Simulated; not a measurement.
# TiSi (Amm2): equation of state

Aim: energy against volume of TiSi in PBEsol, for its equilibrium volume and stiffness.

Program: an electronic-structure code. These are calculated values, not measurements. Logs are shortened: lines on timing, memory, paths and dates and some standing lists are left out, and cuts for length are marked.

### Step 1. The crystal as given

It takes space group Amm2 (No. 38, orthorhombic). Conventional cell: a = 3.799 Å, b = 3.613 Å, c = 4.279 Å, α = 90.00°, β = 90.00°, γ = 90.00°. Ti (site symmetry mm2) has 8 Si at 2.62 to 2.90 Å and 4 Ti at 2.80 Å as nearest neighbours. Si (site symmetry mm2) is surrounded by 8 Ti at 2.62 to 2.90 Å and 4 Si at 2.80 Å.

The cell comes from a database or a generator and needn't be the stable form of this composition.

### Step 2. Equation of state, PBEsol

Potentials or basis: all-electron LAPW, scalar-relativistic.

No new run: the results of the series are fitted here.

What came out:

- Equilibrium volume: 14.22 Å³/atom
- Bulk modulus at fixed shape and positions: 147 GPa
- Pressure derivative of the bulk modulus: 4.0

Energy against volume, from the lowest point:
```csv
volume (Å³/atom),energy (meV/atom)
13.803,5.30
14.097,0.00
14.391,0.50
14.684,6.26
14.978,16.76
15.272,31.52
15.566,50.12
```

Caveat: the cell was scaled at fixed shape and fractional positions, which overstates the stiffness of a crystal with free parameters, most of all of layers and chains.

Cost: the PBEsol equation of state behind this (2 atoms in its input) needed 3 min of wall time on one thread of Arm Neoverse V1. The host was shared with other jobs. The program was a development build.
